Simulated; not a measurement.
**K₃VS₄ — coordination and ⁴¹K quadrupole coupling**

Cell: a Materials Project structure (computed, not necessarily an observed phase), ions relaxed with PBE at fixed cell.

Space group Pnma (No. 62); a = 9.1511, b = 10.5830, c = 9.2085 Å.

| site | Wyckoff | site symmetry | x | y | z |
| --- | --- | --- | --- | --- | --- |
| K1 | 8d | 1 | 0.0531 | 0.9550 | 0.2077 |
| K2 | 4c | .m. | 0.1381 | 0.2500 | 0.4167 |
| V | 4c | .m. | 0.7833 | 0.7500 | 0.0144 |
| S17 | 8d | 1 | 0.3317 | 0.0819 | 0.0510 |
| S18 | 4c | .m. | 0.1975 | 0.2500 | 0.7520 |
| S22 | 4c | .m. | 0.9997 | 0.2500 | 0.0798 |

One atom of each set is listed.

All values are calculated (DFT, PBE, plane waves and PAW, scalar-relativistic, 420 eV cutoff, Γ-centred 3×3×3 k-points, Fermi–Dirac smearing 0.02 eV), not measured.

Q(⁴¹K) = 73.40 mb.

Problem. Rank these K sites by |C_Q|, smallest first.
A. K1: 7 S at 3.18–3.46 Å; also 1 K at 3.75 Å
B. K2: 7 S at 3.14–3.73 Å; also 2 K at 3.75 Å, 2 S at 4.20 Å

Solution. A (2.17 MHz, η = 0.67), B (2.81 MHz, η = 0.62).

Like point charges on the first shell alone (each adding as 1/d³) would give the same order.

Timing: a run of the calculation behind this (32 atoms in its input) needed 75 s of wall time on 4 threads of Arm Neoverse V2, with a peak memory of 3.4 GiB. The command was `dft run input.yaml --threads 4 --pin off --max-ram 10240MiB --backend cpu --events-out ev --progress --plain --runs-dir out`. The host was shared, and the program was a development build.
